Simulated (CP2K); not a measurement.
Runs of CP2K 2026.2 on MoW. The structure is orthorhombic, space group Cmmm (No. 65). The conventional cell has a = 3.159 Å, b = 4.469 Å, c = 4.487 Å, α = 90.00°, β = 90.00°, γ = 90.00°. W (site symmetry mmm) is surrounded by 4 W at 2.74 Å and 4 Mo at 2.74 Å. Around Mo (site symmetry mmm) lie 4 Mo at 2.74 Å and 4 W at 2.74 Å. The cell comes from a database or a generator and needn't be the stable form of this composition.

```tsv
task	level	cell	gap on the mesh (eV)	pressure (GPa)	V0 of scaled cells (Å³/atom)	B0 (GPa)
equation of state	PBE	as given	-	-	15.98	281
single point	PBEsol	as given	none	-4.4	-	-
equation of state	PBEsol	as given	-	-	(a)	300
single point	PBEsol	atoms moved at random, drawn with an rms of 0.05 Å	none	-4.3	-	-
single point	PBE	as given	none	(b)	-	-
```

Alike in all rows: potentials or basis POTENTIAL_UZH W GTH-PBE-q14, Mo GTH-PBE-q14; TZVP-MOLOPT-PBE-GTH basis; no spin polarisation; k mesh 10 × 10 × 6; smearing fermi-dirac 0.05 eV.

Estimate the missing entries.

(a) 15.59; (b) 2.6.

Caveats: the basis of atomic orbitals isn't converged, which shifts pressures, moduli and gaps; the potentials were made for another functional, which shifts forces and pressure (some runs); the cell was scaled at fixed shape and fractional positions, which overstates the stiffness of a crystal with free parameters, most of all of layers and chains (some runs).

A k mesh can miss the band edges, and the runs leave out spin-orbit coupling on Mo, W.

A gap of «none» marks a metal or a gap under the smearing width.

Wall-clock times with 2 atoms in the input: PBEsol single point (2 runs), 1.9 to 2.5 min each; PBE single point, 2.3 min; PBEsol equation of state, 14 min; PBE equation of state, 17 min. They ran on one thread of Arm Neoverse V2. The times give a sense of scale, and aren't a controlled comparison. The hosts were shared with other jobs.
